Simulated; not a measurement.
# BaLiF3 from BaF2 and LiF: reaction energy

The task is a reaction energy, for BaLiF3 from BaF2 and LiF.

Computed with an electronic-structure code, driven from Python. Level of theory: DFT r2SCAN+D4, plane waves, PAW.

## (1) The system

BaLiF3 Pm-3m: Symmetry: Pm-3m, No. 221, cubic system. Conventional cell: a = 3.989 Å, b = 3.989 Å, c = 3.989 Å, α = 90.00°, β = 90.00°, γ = 90.00°. Ba (site symmetry m-3m) is surrounded by 12 F at 2.82 Å. Li (site symmetry m-3m) has 6 F at 1.99 Å as nearest neighbours. F (site symmetry 4/mmm) is surrounded by 2 Li at 1.99 Å and 4 Ba at 2.82 Å.

BaF2 Fm-3m: Symmetry: Fm-3m, No. 225, cubic system. Conventional cell: a = 6.200 Å, b = 6.200 Å, c = 6.200 Å, α = 90.00°, β = 90.00°, γ = 90.00°. Ba (site symmetry m-3m) has 8 F at 2.68 Å as nearest neighbours. F (site symmetry -43m) is surrounded by 4 Ba at 2.68 Å.

LiF Fm-3m: It takes space group Fm-3m (No. 225, cubic). Conventional cell: a = 4.028 Å, b = 4.028 Å, c = 4.028 Å, α = 90.00°, β = 90.00°, γ = 90.00°. Li (site symmetry m-3m) is surrounded by 6 F at 2.01 Å. Around F (site symmetry m-3m) lie 6 Li at 2.01 Å.

No structure file is read: the coordinates are typed or built in the script.

## (2) The code

reaction_balif3.py reads:

```python
"""Reaction energy of BaLiF3 from BaF2 and LiF, at the given cells."""

from collections import Counter
import warnings

import dft
from ase import Atoms
import numpy as np
from pymatgen.analysis.reaction_calculator import ComputedReaction
from pymatgen.entries.computed_entries import ComputedEntry


def run_phase(name, crystal):
    calc = (
        crystal.calculation()
        .functional("r2scan", dispersion="D4")
        .basis(24 * dft.Ha)
        .mixing("broyden", preconditioner="resta")
        .scf(tolerance=1e-09)
        .kpoints(spacing=0.52)
        .occupations("fixed")
        .stress()
    )
    return calc.run(threads=1, backend="cpu")


def counts(outcome):
    return Counter(site.symbol for site in outcome.lattice.sites)


def volume_per_atom(outcome):
    return abs(np.linalg.det(outcome.lattice.cell_ang)) / len(outcome.lattice.sites)

warnings.simplefilter("ignore")

phases = {}
balif3_pm_3m = (
    dft.Lattice.cubic(3.988582)
    .space_group(221)
    .atom("Ba", [0.0, 0.0, 0.0])
    .atom("Li", [0.5, 0.5, 0.5])
    .atom("F", [0.0, 0.5, 0.5])
)
phases["BaLiF3 Pm-3m"] = balif3_pm_3m
baf2_fm_3m = (
    dft.Lattice.fcc(6.2001)
    .space_group(225)
    .atom("Ba", [0.0, 0.0, 0.0])
    .atom("F", [0.25, 0.75, 0.75])
    .primitive()
)
phases["BaF2 Fm-3m"] = baf2_fm_3m
atoms = Atoms(
    ["Li", "F"],
    scaled_positions=[
        [0.0, 0.0, 0.0],
        [0.5, 0.5, 0.5],
    ],
    cell=[
        [0.0, 2.014, 2.014],
        [2.014, 0.0, 2.014],
        [2.014, 2.014, 0.0],
    ],
    pbc=True,
)
lif_fm_3m = dft.Crystal.from_ase(atoms)
phases["LiF Fm-3m"] = lif_fm_3m

done = {}
for name, crystal in phases.items():
    done[name] = run_phase(name, crystal)
    print(f"{name}: {done[name].report['free_energy_ev']:.4f} eV, {len(done[name].lattice.sites)} atoms")

entry = {name: ComputedEntry(dict(counts(o)), o.report["free_energy_ev"]) for name, o in done.items()}
reaction = ComputedReaction([entry["BaF2 Fm-3m"], entry["LiF Fm-3m"]], [entry["BaLiF3 Pm-3m"]])
reaction.normalize_to(entry["BaLiF3 Pm-3m"].composition.reduced_composition)
print(reaction)
print("energy per formula unit of the product:", round(reaction.calculated_reaction_energy, 4), "eV")
for name, o in done.items():
    print(f"  {name:18s} {volume_per_atom(o):7.3f} A^3/atom")
```

## (3) The input behind the calls

The engine receives this input (first run):

```yaml
crystal:
  lattice:
    bravais: cubic
    a: 3.988582
  space_group: 221
  atoms:
    - { symbol: Ba, position: [0.0, 0.0, 0.0] }
    - { symbol: Li, position: [0.5, 0.5, 0.5] }
    - { symbol: F, position: [0.0, 0.5, 0.5] }
basis:
  ecutwfc: 653.073269903712
kpoints:
  mp_grid:
    kspacing: 0.52
hamiltonian:
  xc: r2scan
  dispersion: d4
scf:
  convergence:
    dr2_threshold: 1.0e-09
  mixing:
    algorithm: broyden
    preconditioner: resta
  occupations:
    method: fixed
output:
  stress: true
```

## (4) Launch

Launch:

```console
$ python reaction_balif3.py
```

What it wrote:

```text
BaLiF3 Pm-3m: -8609.3691 eV, 5 atoms
BaF2 Fm-3m: -7590.8609 eV, 3 atoms
LiF Fm-3m: -1018.3876 eV, 2 atoms
BaF2 + LiF -> BaLiF3
energy per formula unit of the product: -0.1206 eV
  BaLiF3 Pm-3m        12.691 A^3/atom
  BaF2 Fm-3m          19.862 A^3/atom
  LiF Fm-3m            8.169 A^3/atom
```

Run time: 22 s. Hardware: 1 thread of Arm Neoverse V1, shared host; peak memory 0.78 GiB.

## (5) Inputs of later runs

The engine's inputs for the other runs:

Run 2, against run 1:

```diff
@@ -3,3 +3,3 @@
-    bravais: cubic
-    a: 3.988582
-  space_group: 221
+    bravais: fcc
+    a: 6.2001
+  space_group: 225
@@ -8,2 +8,2 @@
-    - { symbol: Li, position: [0.5, 0.5, 0.5] }
-    - { symbol: F, position: [0.0, 0.5, 0.5] }
+    - { symbol: F, position: [0.25, 0.75, 0.75] }
+  reduce_to_primitive: true
```

Run 3, against run 1:

```diff
@@ -3,3 +3,3 @@
-    bravais: cubic
-    a: 3.988582
-  space_group: 221
+    - [0.0, 2.014, 2.014]
+    - [2.014, 0.0, 2.014]
+    - [2.014, 2.014, 0.0]
@@ -7,3 +7,2 @@
-    - { symbol: Ba, position: [0.0, 0.0, 0.0] }
-    - { symbol: Li, position: [0.5, 0.5, 0.5] }
-    - { symbol: F, position: [0.0, 0.5, 0.5] }
+    - { symbol: Li, position: [0.0, 0.0, 0.0] }
+    - { symbol: F, position: [0.5, 0.5, 0.5] }
```

## (6) The runs side by side

The 3 runs, in the order started:

| run | system | space group | energy (eV/atom) | volume (Å³/atom) | pressure (GPa) | gap on the mesh (eV) | SCF cycles | CPU time (s) |
| --- | --- | --- | --- | --- | --- | --- | --- | --- |
| 1 | BaLiF3 (5 atoms) | Pm-3m | -1721.8738 | 12.69 | -0.94 | 7.39 | 9 | 9.7 |
| 2 | BaF2 (3 atoms) | Fm-3m | -2530.2870 | 19.86 | -0.53 | 7.40 | 9 | 7.2 |
| 3 | LiF (2 atoms) | Fm-3m | -509.1938 | 8.17 | -2.58 | 10.06 | 8 | 1.7 |

Totals carry meaning only in balanced differences at one level of theory.

## (7) What came out

| quantity | value |
| --- | --- |
| runs compared | 3 |
| energy against the phases it is made from | -24 meV/atom |

In words: BaLiF3 lies 24 meV/atom below the phases it is made from, so the reaction is downhill at zero temperature. Notes:
- The k-point mesh is coarse, and energy and stress weren't tested for convergence.
- The program warned that this SCF threshold is loose for forces or stresses.
- The reactants and the product are the structures named, not necessarily the lowest of each compound, so sign and change of volume hang on that choice. 
- The script silences warnings, which a real study should read. Whether this is the phase that is stable at ambient conditions was not tested.
